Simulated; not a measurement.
## Zr under changes of volume

One of the cells (23.719 Å³/atom); the others are scaled copies at fixed shape and fractional positions:

```
Zr
1.0
    -1.81000    1.81000    1.81000
     1.81000   -1.81000    1.81000
     1.81000    1.81000   -1.81000
Zr
1
Cartesian
  0.0000 0.0000 0.0000
```

This isn't the form of Zr at room conditions, which is hcp.

| Item | Value |
| --- | --- |
| Program | unnamed code |
| Functional | RPBE |
| Potentials or basis | built-in PAW |
| Cutoff | 420 eV (not typed: the program's choice for these potentials) |
| k mesh | 10 × 10 × 10 |
| Occupations | fermi-dirac, width 0.05 eV |
| Spin | no spin polarisation |

| volume (Å³/atom) | energy over the lowest point (meV/atom) | pressure (GPa) |
| --- | --- | --- |
| 22.296 | ? | ? |
| 22.770 | 3.36 | 2.1 |
| 23.245 | 0.00 | 0.4 |
| 23.719 | 1.32 | -1.2 |
| 24.193 | 7.02 | -2.6 |
| 24.668 | 16.88 | -4.0 |
| 25.142 | 30.70 | -5.3 |

Q: What does the run at 22.296 Å³/atom give?

A: Energy over the lowest point 11.97 meV/atom; pressure 4.1 GPa.

Worked out: A Birch-Murnaghan fit of order 3 (a polynomial in V^(-2/3)) to the other rows has its minimum at 23.34 Å³/atom with B0 = V·E''(V) = 76 GPa (rough, since the energies scatter). It gives 11.58 meV/atom at 22.296 Å³/atom, against the run's 11.97, and -dE/dV = 3.6 GPa, against 4.1.

Energies are extrapolated to zero smearing.

Caveats: the PAW data sets come from PBE, with cores solved anew for the run's functional, which leaves a small shift of forces and pressure.

Cost: 7 timed runs behind this (RPBE single point) needed 0.47 to 0.61 s of wall time each (median 0.48 s), on 2 threads of Arm Neoverse V2. Launch command: `dft run input.yaml --threads 2 --pin off --max-ram 5632MiB --backend cpu --events-out ev --progress --plain --runs-dir out`. The hosts were shared, and the program was a development build.
